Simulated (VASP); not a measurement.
Crystal: YCu.

```
Y Cu
1.0
     3.45812    0.00000    0.00000
     0.00000    3.45812    0.00000
     0.00000    0.00000    3.45812
Y Cu
1 1
Cartesian
  0.0000 0.0000 0.0000
  1.7291 1.7291 1.7291
```

The cell comes from a database or a generator and needn't be the stable form of this composition.

| Quantity | Value |
| --- | --- |
| Program | VASP 6.6.1 |
| Task | relaxation of cell and atoms |
| Functional | PBEsol |
| Potentials or basis | VASP PAW PBE potentials, release 64 (Y_sv, Cu) |
| Cutoff | 600 eV |
| k mesh | 6 × 6 × 6 |
| Occupations | fermi-dirac, width 0.05 eV |
| Spin | no spin polarisation |

At the start: pressure -1.9 GPa; volume 20.68 Å³/atom.

**Question.** Where does the relaxation end?

**Answer.** Over 3 steps the energy falls by 3.1 meV/atom and the volume is 20.16 Å³/atom (-2.5 %); space group Pm-3m (No. 221, to 0.05 Å).

The path:
```
step  energy change (eV)  largest force (eV/Å)  pressure (GPa)  volume (Å³)
   1              0.0000                0.0000           -1.90        41.35
   2             -0.0051                0.0000            0.79        39.90
   3             -0.0062                0.0000            0.01        40.33
```

Final structure:
```
CELL_PARAMETERS angstrom
3.42920 0.00000 0.00000
0.00000 3.42920 0.00000
0.00000 0.00000 3.42920
ATOMIC_POSITIONS crystal
Y 0.00000 0.00000 0.00000
Cu 0.50000 0.50000 0.50000
```

Caveat: the PAW data sets were made with another functional, which shifts forces and pressure a little.

Time and hardware: the PBEsol cell relaxation behind this (2 atoms in its input) took 73 s (wall time) on one MPI rank of Intel Xeon Platinum 8375C (Ice Lake). Launch command: `mpirun -np 1 vasp_std > vasp.out`. The host was shared with other jobs, which can slow a run.
